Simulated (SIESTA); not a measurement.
# BiClO under changes of volume

One of the cells (18.491 Å³/atom); the others are scaled copies at fixed shape and fractional positions:

```
CELL_PARAMETERS angstrom
3.88551 0.00000 0.00000
0.00000 3.88551 0.00000
0.00000 0.00000 7.34890
ATOMIC_POSITIONS crystal
Bi 0.00000 0.50000 0.67096
Bi 0.50000 0.00000 0.32904
Cl 0.50000 0.00000 0.85280
Cl 0.00000 0.50000 0.14720
O 0.50000 0.50000 0.50000
O 0.00000 0.00000 0.50000
```

```yaml
Program: SIESTA 5.4.2
Functional: LDA
Potentials_or_basis: PseudoDojo 0.4 standard (LDA files)
Basis: DZP (energy shift 0.003 Ry; two zetas on semicore shells)
Grid_cutoff: 800 Ry
Energy_shift: 0.003 Ry
k_mesh: 5 × 5 × 3
Occupations: fermi-dirac, width 0.05 eV
Spin: no spin polarisation
```

```tsv
volume (Å³/atom)	energy over the lowest point (meV/atom)	pressure (GPa)	gap on the mesh (eV)	largest force (eV/Å)
17.382	21.58	7.1	2.58	1.397
17.752	8.43	4.3	2.57	1.067
18.121	1.46	1.8	2.55	0.762
18.491	0.00	-0.5	2.53	0.483
18.861	3.46	-2.5	2.51	0.224
19.231	11.36	-4.3	2.48	0.159
19.601	?	?	?	?
```

Task: What does the run at 19.601 Å³/atom give?

Result: Energy over the lowest point 23.16 meV/atom; pressure -5.9 GPa; gap on the mesh 2.45 eV; largest force 0.232 eV/Å.

Worked out: A Birch-Murnaghan fit of order 3 (a polynomial in V^(-2/3)) to the other rows has its minimum at 18.41 Å³/atom with B0 = V·E''(V) = 109 GPa and B' = 4.5 at fixed shape and positions, which overstates the stiffness. It gives 23.21 meV/atom at 19.601 Å³/atom, against the run's 23.16, and -dE/dV = -5.9 GPa, against -5.9. A straight line through the other rows of the gap, of slope -0.987 eV per unit of ln V, extrapolates to 2.47 eV, against the run's 2.45.

Energies are extrapolated to zero smearing.

Caveats: spin-orbit coupling is left out, which as a rule narrows the gap of such compounds by several tenths of an eV; an odd mesh through Γ misses points on the zone boundary, where band edges often lie; the basis of atomic orbitals isn't converged, which shifts pressures, moduli and gaps; forces of over 1 eV/Å show positions far from the minimum, so gaps and moduli don't describe the material at rest (some runs).

Timing: 7 timed runs behind this (LDA single point; inputs of 6 atoms) needed 1.8 to 2.8 min of wall time each (median 1.8 min), on one thread of AMD EPYC 7R43 (Zen 3). Launch command of the longest: `siesta BiClO.fdf > BiClO.out 2>&1`. The hosts were shared with other jobs, which can slow a run.
